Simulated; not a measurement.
## Phonon-limited resistivity of AgPt (computed with an electronic-structure code)

Space group P-6m2 (No. 187), 2 atoms in the cell of the first input below: a = 2.769 Å, b = 2.769 Å, c = 4.713 Å, α = 90.00°, β = 90.00°, γ = 120.00°.

The structure comes from the Materials Project database of computed cells (whether it is a measured phase wasn't checked), relaxed without spin–orbit coupling to zero pressure (pressure 0.0 GPa with this functional, without spin–orbit coupling). Functional: PBEsol.

Input:

```yaml
crystal:
  lattice:
    - [2.7694972216, 0.0, 0.0]
    - [-1.3847486108, 2.3984549496, 0.0]
    - [0.0, 0.0, 4.71300437]
  atoms:
    - { symbol: Ag, position: [0.0, 0.0, 0.5] }
    - { symbol: Pt, position: [0.6666666667, 0.3333333333, 0.0] }
basis:
  ecutwfc: 420
  ecutrho_ratio: 4
kpoints:
  mp_grid: { grid: [14, 14, 8] }
hamiltonian:
  xc: pbesol
scf:
  occupations: { method: methfessel_paxton, width: 0.2 }
output: {}
phonons:
  supercell: [2, 2, 2]
  qpath:
    path:
      - [[0.0, 0.0, 0.0], [0.5, 0.0, 0.0], [0.33333333, 0.33333333, 0.0], [0.0, 0.0, 0.0], [0.0, 0.0, 0.5], [0.5, 0.0, 0.5], [0.33333333, 0.33333333, 0.5], [0.0, 0.0, 0.5]]
      - [[0.5, 0.0, 0.5], [0.5, 0.0, 0.0]]
      - [[0.33333333, 0.33333333, 0.5], [0.33333333, 0.33333333, 0.0]]
    npoints: 6
  electrical_resistivity: { mesh: [28, 28, 16], temperatures: [50, 100, 200, 300, 500] }
  superconductivity: { mesh: [28, 28, 16], eliashberg_equations: false }
```

```bash
dft run input.yaml --threads 8 --pin off --max-ram 15360MiB --backend cpu --events-out ev --progress --plain --runs-dir out
```

Time: 2.5 min on 8 threads of Arm Neoverse V2, with other jobs on the host, peak memory 4.4 GiB.

λ_tr,xx from the finest mesh down: 0.297, 0.307, 0.211. The next coarser mesh moves the resistivity at 300 K by 5 % along the axis that moves most.

The run gives λ_tr,xx = 0.297 and a Drude plasma energy ħω_p,xx = 7.61 eV.

Q: Estimate the resistivity along x at 300 K from the high-temperature formula.

A: ħ/τ = 2π λ_tr k_B T = 0.0482 eV and ρ = 1/(ε0 ω_p² τ) = 6.19 μΩ cm. The Boltzmann solution gives 5.33 μΩ cm, so the estimate is 16 % high.

| T (K) | ρ_xx (μΩ cm) | ρ_zz (μΩ cm) | formula, xx | R_H, field along x (10⁻¹¹ m³/C) | R_H, field along z (10⁻¹¹ m³/C) |
| --- | --- | --- | --- | --- | --- |
| 50 | 0.37 | 0.35 | 1.03 | -11.8 | 7.51 |
| 100 | 1.44 | 1.33 | 2.06 | -6.81 | 16 |
| 200 | 3.44 | 3.17 | 4.13 | -5.64 | 17.3 |
| 300 | 5.33 | 4.91 | 6.19 | -5.49 | 17.5 |
| 500 | 9.05 | 8.32 | 10.31 | -5.39 | 17.4 |

The sign of R_H depends on the direction of the field, so it shows no single kind of carrier. At 300 K the next coarser mesh moves R_H by up to 3 %.

At 50 K the solution is 0.36 times the linear formula, and at 500 K 0.88 times. The formula is meant for temperatures above the phonon energies and for bands that vary little within k_B T.

Caveats: no spin-orbit coupling, which matters for these elements; not converged in the fine mesh; small supercell, couplings not converged in it.

The resistivity rises faster than linearly at low temperature and approaches linear behaviour towards 500 K, as expected when phonons freeze out and those that remain scatter electrons mostly through small angles. The linear formula misses both effects, hence its large excess at 50 K. The smaller excess that persists at 500 K probably reflects scattering that varies over the Fermi surface, since the Boltzmann solution can shift current towards the longer-lived states.

Resistivity is slightly lower along z at every temperature, but the difference is too close to the mesh sensitivity to establish an easy axis. It does suggest that the alternating Ag and Pt layers conduct as a three-dimensional metal. The opposite Hall signs point to a Fermi surface with both electron-like and hole-like curvature, whose weights shift as scattering becomes more uneven on cooling; R_H therefore gives no carrier density. These values describe a perfectly ordered crystal, whereas Ag–Pt solid solutions would add a substantial, nearly temperature-independent resistivity from chemical disorder.
